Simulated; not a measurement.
# CoF2: the cost of one run

Program: an electronic-structure code. Level of theory: DFT PBE, PAW, plane waves, scalar-relativistic. These are calculated values, not measurements.

## (1) The starting structure

Symmetry: P4_2/mnm, No. 136, tetragonal system. Conventional cell: a = 4.695 Å, b = 4.695 Å, c = 3.182 Å, α = 90.00°, β = 90.00°, γ = 90.00°. Co (site symmetry mmm) is surrounded by 6 F at 2.01 to 2.06 Å. F (site symmetry m2m) has 3 Co at 2.01 to 2.06 Å as nearest neighbours.

Coordinates:

```cif
data_structure
_symmetry_space_group_name_H-M 'P 1'
_symmetry_Int_Tables_number 1
_cell_length_a 4.6950
_cell_length_b 4.6950
_cell_length_c 3.1817
_cell_angle_alpha 90.000
_cell_angle_beta 90.000
_cell_angle_gamma 90.000
_cell_volume 70.13
loop_
_atom_site_label
_atom_site_type_symbol
_atom_site_fract_x
_atom_site_fract_y
_atom_site_fract_z
_atom_site_occupancy
Co1 Co 0.00000 0.00000 0.00000 1
Co2 Co 0.50000 0.50000 0.50000 1
F1 F 0.30346 0.30346 0.00000 1
F2 F 0.19654 0.80346 0.50000 1
F3 F 0.69654 0.69654 0.00000 1
F4 F 0.80346 0.19654 0.50000 1
```

Atoms are counted from 1 in the order of input.yaml (F6 and so on).

Known so far: 9 plain starts ended in 3 states. The lowest came from “moments +- scaled by 0.5, plain SCF [Co1 1.50, Co2 -1.50 μB]”: antiferromagnetic, site moments Co1 2.51, Co2 -2.51 μB, total 0.00 μB per cell, a gap of 0.52 eV on the k-mesh, free energy -13484.9753 eV.

Runs to come: parallel moments, default search for lower states; opposed moments +-, default search for lower states; the moments typed in its input, symmetry off, plain SCF; the moments typed in its input, standard search for lower states.

A plain SCF has the search for lower states switched off and ends at the first converged state. The default search lets the program follow hints of a lower state (another filling of open shells, a soft direction), where it sees any. The standard and full searches may also try other magnetic orders and fillings, and need not reach the lowest state. With a search on, the program may also reshape the start on open shells. 

Moments by site are taken inside atomic spheres; the rest lies between them.

## (2) Parallel moments, default search for lower states

The input, input.yaml:

```yaml
crystal:
  lattice:
    - [4.695, 0.0, 0.0]
    - [0.0, 4.695, 0.0]
    - [0.0, 0.0, 3.1817]
  atoms:
    - { symbol: Co, position: [0.0, 0.0, 0.0], spin: 3.0 }
    - { symbol: Co, position: [0.5, 0.5, 0.5], spin: 3.0 }
    - { symbol: F, position: [0.30346, 0.30346, 0.0] }
    - { symbol: F, position: [0.19654, 0.80346, 0.5] }
    - { symbol: F, position: [0.69654, 0.69654, 0.0] }
    - { symbol: F, position: [0.80346, 0.19654, 0.5] }
magnetization:
  spin_polarized: true
hamiltonian:
  xc: pbe
  pseudopotentials: { kind: paw }
basis:
  ecutwfc: 420
kpoints:
  mp_grid: { grid: [4, 4, 6] }
scf:
  occupations: { method: fermi_dirac, width: 0.02 }
output:
  forces: true
  stress: true
  write_density: true
  write_potential: true
  elf: true
  volumetric_format: npy
```

Run with:

```bash
> dft run input.yaml --threads 2 --pin off --max-ram 5120MiB --backend cpu --events-out ev --progress --plain --runs-dir out
```

**Question.** How long does this run take on 2 threads of Intel Xeon 6975P-C (Granite Rapids), shared host, and how much memory does it need?

About 7 s, with a peak of 0.56 GiB.
